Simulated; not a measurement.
# WS2: notebook, part 2 of 2

## Step 3: Band structure, LDA, spin-orbit coupling, no magnetisation

File input.yaml:

```yaml
crystal:
  lattice:
    - [3.1835163552, 0.0, 0.0]
    - [-1.5917581776, 2.7570060369, 0.0]
    - [0.0, 0.0, 16.95057789]
  atoms:
    - { symbol: W, position: [0.0, 0.0, 0.0] }
    - { symbol: S, position: [0.3333333333, 0.6666666667, 0.09200051] }
    - { symbol: S, position: [0.3333333333, 0.6666666667, 0.90799949] }
hamiltonian:
  xc: lda
  pseudopotentials: { kind: paw_fr }
magnetization:
  noncollinear: true
  spin_orbit: true
kpoints:
  mp_grid: { grid: [7, 7, 2] }
  band_path:
    path:
      - [[0.0, 0.0, 0.0], [0.5, 0.0, 0.0], [0.3333333333, 0.3333333333, 0.0], [0.0, 0.0, 0.0], [0.0, 0.0, 0.5], [0.5, 0.0, 0.5], [0.3333333333, 0.3333333333, 0.5], [0.0, 0.0, 0.5]]
      - [[0.5, 0.0, 0.5], [0.5, 0.0, 0.0]]
      - [[0.3333333333, 0.3333333333, 0.0], [0.3333333333, 0.3333333333, 0.5]]
    npoints: 14
scf:
  occupations: { method: fermi_dirac, width: 0.05 }
  n_extra_bands: 7
output:
  forces: true
  stress: true
  eigenvalues: true
  fatbands: true
```

Potentials or basis: built-in PAW.

Command:

```console
dft run input.yaml --threads 2 --pin off --max-ram 5632MiB --backend cpu --events-out ev --progress --plain --runs-dir out
```

The log of the run:

```text
Warning: RAYON_NUM_THREADS=2 ignored (pool sized by the plan → 2); use --threads N
scf.n_extra_bands = 7 over 26 filled bands (N_el = 26.0): the run solves 33 bands
Engine: dft, x86_64-unknown-linux-gnu
Pseudopotentials: kind: paw_fr
Pseudopotential: W, paw_fr, valence charge 14, recommended cutoff 420 eV (normal), W.paw#standard-fr
Pseudopotential: S, paw_fr, valence charge 6, recommended cutoff 420 eV (normal), S.paw#standard-fr
Functional definition: SPW92
  exchange = slater_x
  correlation = pw_c
non-collinear run that drives no moment, with spin-orbit: no starting moment large enough to seed its density (crystal.atoms[].spin), no starting occupations that ask for one, no magnetisation constraint and no magnetic field, so the semilocal B_xc is pinned to zero
Crystal: 3 atoms, lattice volume = 148.775 Å³
Basis set: ecut = 420 eV, 2937 PW (Γ)
Bands: 33, of which v1, the nominal top of the filled ones, is band 26 counted from 1 (25 counted from 0)
Symmetry: 12 space group operations + 12 with time reversal
Magnetic group: BNS 187.210 (UNI 1440), of the structure as read, at distance tolerance 5.3e-5 Å
k-points: 16 of 98 (time reversal used)
Projection manifold: j_resolved (fully-relativistic pseudo-atomic orbitals)
Non-local potential: W, projectors of the file, l = 0: 3, l = 1: 4, l = 2: 4, l = 3: 2
Non-local potential: S, projectors of the file, l = 0: 2, l = 1: 4, l = 2: 4
PAW form: soft (Blöchl's): semilocal exchange-correlation on the pseudo side does not see the compensation charge
PAW frozen core: W, regenerated for the run's functional, and the local potential with it (the file was generated under x = pbe(κ = 0.804, μ = 0.2195149727645171), c = pbe(β = 0.06672455060314922))
PAW frozen core: S, regenerated for the run's functional, and the local potential with it (the file was generated under x = pbe(κ = 0.804, μ = 0.2195149727645171), c = pbe(β = 0.06672455060314922))
PAW one-centre angular grid: W, 590 points (default); XC on 64 Gauss nodes
PAW one-centre angular grid: S, 110 points (default); XC on 64 Gauss nodes
Initial density: superposition of atomic densities (neutral atoms: chi_scale 0, normalization atom)
Initial wavefunctions: pseudopotential atomic-orbital guess
Functional: x = slater, c = lda
SCF iter   1: F=—  HF=-11895.601537 eV  |F-HF|=—  |Δ(HF+E_count)|=         —  Δρ=2.67e-2  dr2=1.22e0  dr2_m=0.00e0 (ungated)  ethr=3.10e-3  |M|=0.00e0 ∫|m|=0.00e0 μB  |m|>n=0.0e0 m-floor=0.0e0 τ_xc=0.0e0  β_m=0.30  ⟨swp⟩=12.9  Hψ=3580  notcnv=0
preconditioner: auto → none  [insulator: Δε(μ)=1.891 eV  Ē_g=8.803 eV  σ=0.050 eV  W_gap=1.00  n_scr=10 (ndim 8)  ℏωp=12.9 eV  f_vac=0.600  D(μ)=0.00/eV (n_scr^D=0)  ε∞_Penn≈3.2]
SCF iter   2: F=—  HF=-11895.237697 eV  |F-HF|=—  |Δ(HF+E_count)|=   3.64e-1  Δρ=1.45e-2  dr2=2.30e-1  dr2_m=0.00e0 (ungated)  ethr=3.10e-3  |M|=0.00e0 ∫|m|=0.00e0 μB  |m|>n=0.0e0 m-floor=0.0e0 τ_xc=0.0e0  β_m=0.40  ⟨swp⟩=2.0  Hψ=954  notcnv=0  defer=24
SCF iter   3: F=—  HF=-11895.177798 eV  |F-HF|=—  |Δ(HF+E_count)|=   5.99e-2  Δρ=5.87e-3  dr2=3.66e-2  dr2_m=0.00e0 (ungated)  ethr=8.85e-4  |M|=0.00e0 ∫|m|=0.00e0 μB  |m|>n=0.0e0 m-floor=0.0e0 τ_xc=0.0e0  β_m=0.50  ⟨swp⟩=2.1  Hψ=825  notcnv=0  defer=24
SCF iter   4: F=—  HF=-11895.182516 eV  |F-HF|=—  |Δ(HF+E_count)|=   4.72e-3  Δρ=4.09e-3  dr2=7.29e-2  dr2_m=0.00e0 (ungated)  ethr=1.41e-4  |M|=0.00e0 ∫|m|=0.00e0 μB  |m|>n=0.0e0 m-floor=0.0e0 τ_xc=0.0e0  β_m=0.40  ⟨swp⟩=3.3  Hψ=1004  notcnv=0  defer=24
SCF iter   5: F=—  HF=-11895.171270 eV  |F-HF|=—  |Δ(HF+E_count)|=   1.12e-2  Δρ=5.54e-4  dr2=2.73e-4  dr2_m=0.00e0 (ungated)  ethr=1.41e-4  |M|=0.00e0 ∫|m|=0.00e0 μB  |m|>n=0.0e0 m-floor=0.0e0 τ_xc=0.0e0  β_m=0.54  ⟨swp⟩=2.5  Hψ=862  notcnv=0  defer=24
SCF iter   6: F=—  HF=-11895.171176 eV  |F-HF|=—  |Δ(HF+E_count)|=   9.34e-5  Δρ=1.77e-4  dr2=5.07e-5  dr2_m=0.00e0 (ungated)  ethr=1.05e-6  |M|=0.00e0 ∫|m|=0.00e0 μB  |m|>n=0.0e0 m-floor=0.0e0 τ_xc=0.0e0  β_m=0.56  ⟨swp⟩=3.4  Hψ=1246  notcnv=0  defer=24
SCF iter   7: F=—  HF=-11895.171108 eV  |F-HF|=—  |Δ(HF+E_count)|=   6.81e-5  Δρ=2.91e-5  dr2=6.40e-7  dr2_m=0.00e0 (ungated)  ethr=1.95e-7  |M|=0.00e0 ∫|m|=0.00e0 μB  |m|>n=0.0e0 m-floor=0.0e0 τ_xc=0.0e0  β_m=0.64  ⟨swp⟩=2.5  Hψ=847  notcnv=0  defer=24
SCF iter   8: F=-11895.171108 eV  HF=-11895.171108 eV  |F-HF|=3.66e-9  |Δ(HF+E_count)|=   1.27e-8  Δρ=4.83e-6  dr2=1.68e-8  dr2_m=0.00e0 (ungated)  ethr=3.85e-10  |M|=0.00e0 ∫|m|=0.00e0 μB  |m|>n=0.0e0 m-floor=0.0e0 τ_xc=0.0e0  ⟨swp⟩=14.6  Hψ=3016  notcnv=0
SCF 1 converged in 8 iterations: F = -11895.171108 eV  dr2 = 1.68e-8
NSCF: frozen V_eff on 129 k-points
SCF converged after 8 iterations
Magnetization: |M| = 0.0000 μB,  M = (+0.0000, +0.0000, +0.0000) μB
Absolute magnetization: 0.0000 μB (∫|m|)
  site 0: m = (+0.0000, +0.0000, +0.0000) μB, |m| = 0.0000 μB  (R = 0.99 Å)
  site 1: m = (+0.0000, +0.0000, +0.0000) μB, |m| = 0.0000 μB  (R = 0.99 Å)
  site 2: m = (+0.0000, +0.0000, +0.0000) μB, |m| = 0.0000 μB  (R = 0.99 Å)
Free energy (F): -11895.171108 eV
Harris-Foulkes:  -11895.171108 eV  (|F-HF|=3.66e-9)
Internal energy: -11895.171108 eV  (E = F + TS)
E sigma→0 (E₀):  -11895.171108 eV
Fermi energy:    0.998421 eV
--- Per-component energies (eV) ---
  E_band       = -474.966805
  E_kinetic    = 666.548491
  E_local      = -12414.721721  (includes V_loc(G=0)·N_el)
  E_nonlocal   = 60.254863
  E_hartree    = 5884.061855
  E_xc         = -457.866836
  E_vxc        = -415.095090  (∫ρ·V_xc dr)
  E_paw        = -9466.936127  (= ΣΔE_a)
  E_vpaw       = -140.073191  (= ΣTr[D̂ρ^β])
  E_aug_tail   = -0.000066  (compensation charges beyond the density's cutoff)
  E_ewald      = 3832.888907
  E_core_change = 0.599525  (= ΣΔE_core)
  E_smearing   = -0.000000  (= −TS)
  E_closure    = 0.000000  (closes the sum)
  Σ components = -11895.171108   (vs F -11895.171108, Δ=0.00e0)
--- Forces (eV/Å), atoms counted from 1 ---
  atom   1  W      0.00000000    -0.00000000     0.00000000
  atom   2  S      0.00000000     0.00000000    -0.40741342
  atom   3  S      0.00000000     0.00000000     0.40741342
  max |Σ_I F_I| component: 2.31e-18 eV/Å
--- Stress (GPa, compression-positive) ---
       -2.459151       0.000000       0.000000
        0.000000      -2.459151       0.000000
        0.000000       0.000000      -1.368668
  P = ⅓ Tr σ = -2.0957 GPa (-20.957 kbar)
--- Band table (eV; the first three rows and the last of 16) ---
  k-point 0: bands = ["-73.7049", "-73.7049", "-45.1729", "-45.1729", "-35.3680", "-35.3680", "-35.2191", "-35.2191", "-14.6628", "-14.6628", "-12.9769", "-12.9769", "-6.2766", "-6.2766", "-2.9980", "-2.9980", "-2.7293", "-2.7293", "-2.0136", "-2.0136", "-1.7146", "-1.7146", "-1.4915", "-1.4915", "0.0547", "0.0547", "2.8434", "2.8434", "2.9062", "2.9062", "3.1925", "3.1925", "3.2087"]
  k-point 1: bands = ["-73.7049", "-73.7049", "-45.1729", "-45.1729", "-35.3680", "-35.3680", "-35.2191", "-35.2191", "-14.6628", "-14.6628", "-12.9769", "-12.9769", "-6.2766", "-6.2766", "-2.9980", "-2.9980", "-2.7293", "-2.7293", "-2.0136", "-2.0136", "-1.7146", "-1.7146", "-1.4915", "-1.4915", "0.0547", "0.0547", "2.8434", "2.8434", "2.9062", "2.9062", "3.1925", "3.1925", "3.2087"]
  k-point 2: bands = ["-73.7017", "-73.7017", "-45.1849", "-45.1849", "-35.3777", "-35.3777", "-35.2677", "-35.2677", "-14.3333", "-14.3333", "-12.8589", "-12.8589", "-5.8962", "-5.8962", "-3.6330", "-3.6330", "-2.9317", "-2.9317", "-2.5291", "-2.5291", "-2.0606", "-2.0606", "-1.2785", "-1.2785", "-0.1746", "-0.1746", "2.4398", "2.4398", "2.8145", "2.8145", "2.8984", "2.8984", "3.5281"]
  k-point 15: bands = ["-73.6863", "-73.6863", "-45.2464", "-45.2379", "-35.5421", "-35.5010", "-35.3984", "-35.3875", "-12.4207", "-12.2231", "-12.1392", "-12.1227", "-5.6043", "-5.5984", "-5.5504", "-5.5320", "-4.2154", "-4.0798", "-3.7366", "-3.6363", "-3.2893", "-3.2358", "-2.0862", "-2.0467", "-0.4367", "-0.0773", "2.0923", "2.1986", "3.3287", "3.4191", "3.7116", "3.9835", "5.2817"]
```

Wall time 1.9 min (2 threads of Intel Xeon at 2.50GHz (Skylake/Cascade Lake), shared host); peak memory 0.87 GiB.

Results:

```
Free energy             : -11895.1711 eV
Largest force           : 0.407 eV/Å
Band gap along the path : 1.52 eV, direct
```

Forces in eV/Å, atoms in the order of the input:
```
W    0.000  0.000  0.000
S    0.000  0.000 -0.407
S    0.000  0.000  0.407
```

Stress tensor (GPa, compression positive):
```
-2.46  0.00  0.00
 0.00 -2.46  0.00
 0.00  0.00 -1.37
```

Levels at the corners of the path, in eV from the valence-band top:
```tsv
point	band 22	band 23	band 24	band 25	band 26	band 27	band 28	band 29	band 30	band 31
Γ	-1.96	-1.74	-1.74	-0.19	-0.19	2.60	2.60	2.66	2.66	2.95
M	-2.27	-1.50	-1.50	-1.04	-1.04	2.51	2.51	3.09	3.09	3.87
K	-3.35	-2.53	-2.46	-0.43	0.00	1.52	1.55	3.10	3.12	3.71
Γ	-1.96	-1.74	-1.74	-0.19	-0.19	2.60	2.60	2.66	2.66	2.95
A	-1.96	-1.74	-1.74	-0.19	-0.19	2.60	2.60	2.66	2.66	2.95
L	-2.27	-1.50	-1.50	-1.04	-1.04	2.51	2.51	3.09	3.09	3.87
H	-3.35	-2.53	-2.46	-0.43	0.00	1.52	1.55	3.10	3.12	3.71
A	-1.96	-1.74	-1.74	-0.19	-0.19	2.60	2.60	2.66	2.66	2.95
L	-2.27	-1.50	-1.50	-1.04	-1.04	2.51	2.51	3.09	3.09	3.87
M	-2.27	-1.50	-1.50	-1.04	-1.04	2.51	2.51	3.09	3.09	3.87
K	-3.35	-2.53	-2.46	-0.43	0.00	1.52	1.55	3.10	3.12	3.71
H	-3.35	-2.53	-2.46	-0.43	0.00	1.52	1.55	3.10	3.12	3.71
```

Caveat: the PAW data sets come from PBE, with cores solved anew for the run's functional, which leaves a small shift of forces and pressure.

## Step 4: Band structure, PBEsol

input.yaml, as its differences from that of step 3:

```diff
@@ -10,9 +10,6 @@
 hamiltonian:
-  xc: lda
-  pseudopotentials: { kind: paw_fr }
-magnetization:
-  noncollinear: true
-  spin_orbit: true
+  xc: pbesol
+  pseudopotentials: { kind: paw }
 kpoints:
-  mp_grid: { grid: [7, 7, 2] }
+  mp_grid: { grid: [10, 10, 2] }
   band_path:
@@ -30,2 +27,2 @@
   eigenvalues: true
-  fatbands: true
+  fatbands: false
```

Command:

```console
dft run input.yaml --threads 2 --pin off --max-ram 5632MiB --backend cpu --events-out ev --progress --plain --runs-dir out
```

Run time: 18 s. Hardware: 2 threads of Intel Xeon at 2.50GHz (Skylake/Cascade Lake), shared host; peak memory 0.5 GiB.

The run converged. Its results:

| Property | Result |
| --- | --- |
| Free energy | -12029.0399 eV |
| Largest force | 0.126 eV/Å |
| Band gap on the k mesh | 1.98 eV, indirect (least direct gap 2.15 eV) |
| Band gap along the path | 1.77 eV, indirect (least direct gap 1.78 eV) |

Forces on the atoms (eV/Å):
```
W    0.000  0.000  0.000
S    0.000  0.000 -0.126
S    0.000  0.000  0.126
```

Stress tensor (GPa, compression positive):
```
-1.41  0.00  0.00
 0.00 -1.41  0.00
 0.00  0.00 -0.42
```

Levels at the corners of the path, in eV from the valence-band top:
| point | band 10 | band 11 | band 12 | band 13 | band 14 | band 15 | band 16 | band 17 |
| --- | --- | --- | --- | --- | --- | --- | --- | --- |
| Γ | -2.05 | -1.65 | -1.65 | 0.00 | 2.89 | 2.89 | 3.09 | 3.09 |
| M | -3.44 | -2.07 | -1.27 | -0.92 | 2.83 | 3.30 | 4.03 | 4.78 |
| K | -3.88 | -3.23 | -2.31 | -0.01 | 1.77 | 3.37 | 4.08 | 5.55 |
| Γ | -2.05 | -1.65 | -1.65 | 0.00 | 2.89 | 2.89 | 3.09 | 3.09 |
| A | -2.05 | -1.65 | -1.65 | 0.00 | 2.89 | 2.89 | 3.09 | 3.09 |
| L | -3.44 | -2.07 | -1.27 | -0.92 | 2.83 | 3.30 | 4.03 | 4.78 |
| H | -3.88 | -3.23 | -2.31 | -0.01 | 1.77 | 3.37 | 4.08 | 5.55 |
| A | -2.05 | -1.65 | -1.65 | 0.00 | 2.89 | 2.89 | 3.09 | 3.09 |
| L | -3.44 | -2.07 | -1.27 | -0.92 | 2.83 | 3.30 | 4.03 | 4.78 |
| M | -3.44 | -2.07 | -1.27 | -0.92 | 2.83 | 3.30 | 4.03 | 4.78 |
| K | -3.88 | -3.23 | -2.31 | -0.01 | 1.77 | 3.37 | 4.08 | 5.55 |
| H | -3.88 | -3.23 | -2.31 | -0.01 | 1.77 | 3.37 | 4.08 | 5.55 |

Caveat: the k mesh misses the band edges, so the gap on the mesh is wider than the one along the path; spin-orbit coupling is left out, which moves the levels of the heavy elements; the PAW data sets come from PBE, with cores solved anew for the run's functional, which leaves a small shift of forces and pressure. A hybrid or GW would open this gap; PBEsol tends to underestimate it.

## Step 5: The runs side by side

| task | level | spin | k mesh | smearing | points for each segment of the path | gap on the mesh (eV) | largest force (eV/Å) |
| --- | --- | --- | --- | --- | --- | --- | --- |
| phonons | PBEsol | off | 7 × 7 × 2 | fixed | - | 2.11 | - |
| band structure | LDA | SOC, no magnetisation | 7 × 7 × 2 | fermi-dirac 0.05 eV | 14 | - | 0.41 |
| band structure | PBEsol | off | 10 × 10 × 2 | fermi-dirac 0.05 eV | 14 | 1.98 | 0.13 |

Alike in all rows: potentials or basis built-in PAW; cell as given; cutoff (eV) 420.

Caveats: the PAW data sets come from PBE, with cores solved anew for the run's functional, which leaves a small shift of forces and pressure; spin-orbit coupling is left out, which moves the levels of the heavy elements (some runs); odd divisions of the mesh miss points on the zone boundary, where band edges often lie, so the gap on the mesh can be too wide (some runs); the k mesh misses the band edges, so the gap on the mesh is wider than the one along the path (some runs).

Absolute energies hang on the potentials; compare differences alone.
